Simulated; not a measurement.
Crystal: LaS.

```xyz
2
Lattice="0.0000 2.9270 2.9270 2.9270 0.0000 2.9270 2.9270 2.9270 0.0000" Properties=species:S:1:pos:R:3 pbc="T T T"
La    0.0000    0.0000    0.0000
S     2.9270    2.9270    2.9270
```

Base run:

| Property | Result |
| --- | --- |
| Program | unnamed code |
| Functional | PBEsol |
| Potentials or basis | all-electron PAW datasets made for the crystal |
| Cutoff | 280 eV (chosen from the basis error) |
| k mesh | 8 × 8 × 8 |
| Occupations | fermi-dirac, width 0.05 eV |
| Spin | no spin polarisation |

Its results: pressure -2.0 GPa.

Question: The run is repeated on the same cell with these changes: potentials or basis from all-electron PAW datasets made for the crystal to all-electron LAPW, non-relativistic; cutoff from 280 eV (chosen from the basis error) to 166 eV (chosen from the basis error). What comes out?

Answer: Pressure 0.3 GPa.

Caveats: relativity is left out, which matters for the heavier elements (some runs).

The runs don't all hold the same shells in valence.

Of two timed runs behind this (PBEsol band structure; inputs of 2 atoms), the shorter took 5 s of wall time and the longer 6.9 s, on 2 threads of Arm Neoverse V2. The hosts were shared, and the program was a development build.
